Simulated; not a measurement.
Crystal: CrB2.

```
Cr B
1.0
     2.97000    0.00000    0.00000
    -1.48500    2.57210    0.00000
     0.00000    0.00000    3.07000
Cr B
1 2
Direct
  0.00000 0.00000 0.00000
  0.66667 0.33333 0.50000
  0.33333 0.66667 0.50000
```

Base run:

```yaml
Program: an electronic-structure code
Functional: PBEsol
Potentials_or_basis: all-electron LAPW, scalar-relativistic
Cutoff: 295 eV (chosen from the basis error)
Basis_error_allowed: 0.002 eV/atom
k_mesh: 10 × 10 × 9
Occupations: fermi-dirac, width 0.05 eV
Spin: collinear spin, ferromagnetic start
Starting_moments: "[3.0, 0.0, 0.0] μB"
Hubbard_terms: Cr d U = 2 eV
```

Its results: band gap on the k mesh none (metal or under the smearing width); pressure 0.9 GPa; net moment 2.15 μB per cell; site moments Cr +2.27; B -0.07 μB.

After a change of settings the same cell gave: band gap on the k mesh none (metal or under the smearing width); pressure 11.6 GPa; net moment 2.56 μB per cell; site moments Cr +2.76; B -0.11 μB. Which change was it?
A. hubbard terms from Cr d U = 2 eV to Cr d U = 4 eV
B. hubbard terms from Cr d U = 2 eV to Cr d U = 8 eV
C. hubbard terms from Cr d U = 2 eV to none

A.

Caveats: the magnetic state may not be the lowest; U is the effective U less J, on atomic orbitals that reach past the spheres; a cell with one magnetic atom can't hold antiferromagnetic order, which such compounds often take; the U is typed as a test and isn't derived for this compound.

Time and hardware: 5 timed runs behind this (inputs of 3 atoms) needed 6.6 s to 1.9 min of wall time each (median 70 s), on 4 threads of AMD EPYC 7R43 (Zen 3). Launch command: `dft run input.yaml --threads 4 --pin off --max-ram 12288MiB --backend cpu --events-out ev --progress --plain --runs-dir out`. The hosts were shared, and the program was a development build.
